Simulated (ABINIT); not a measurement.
MoPt:

```xyz
2
Lattice="2.8215 0.0000 0.0000 -1.4107 2.4435 0.0000 0.0000 0.0000 4.5271" Properties=species:S:1:pos:R:3 pbc="T T T"
Pt    0.0000    1.6290    2.2635
Mo    1.4107    0.8145    0.0000
```

The cell comes from a database or a generator and needn't be the stable form of this composition.

```yaml
Program: ABINIT 10.8.3 (patched build)
Task: single point
Functional: PBE
Potentials_or_basis: JTH PAW PBE v2.0
Cutoff: 435 eV
k_mesh: 11 × 11 × 6
Occupations: fermi-dirac, width 0.05 eV
Spin: no spin polarisation
```

On this cell: pressure -1.5 GPa; largest force under 0.003 eV/Å; band gap on the k mesh none (metal or under the smearing width).

The same run follows on a disturbed copy (atoms moved at random, drawn with an rms of 0.05 Å):

```
Pt Mo
1.0
     2.82147    0.00000    0.00000
    -1.41074    2.44347    0.00000
     0.00000    0.00000    4.52709
Pt Mo
1 1
Direct
  0.34047 0.67030 0.50350
  0.67742 0.33100 0.01314
```

Task: What does the disturbed cell give?

Result: The energy (extrapolated to zero smearing) moves by +5.6 meV/atom; pressure -1.2 GPa; largest force 0.455 eV/Å; band gap on the k mesh none (metal or under the smearing width).

Forces in eV/Å, atoms in the order of the input:
```
Pt   0.091 -0.073  0.440
Mo  -0.091  0.073 -0.440
```

Stress tensor (GPa, compression positive):
```
-1.94  0.26  0.11
 0.26 -1.50 -0.08
 0.11 -0.08 -0.25
```

Of two timed runs behind this (PBE single point; inputs of 2 atoms), the shorter needed 25 s of wall time and the longer 2 min, on one thread of Arm Neoverse V2. Launch command: `abinit run.abi > log 2>&1`. The hosts were shared, so the times are rough.
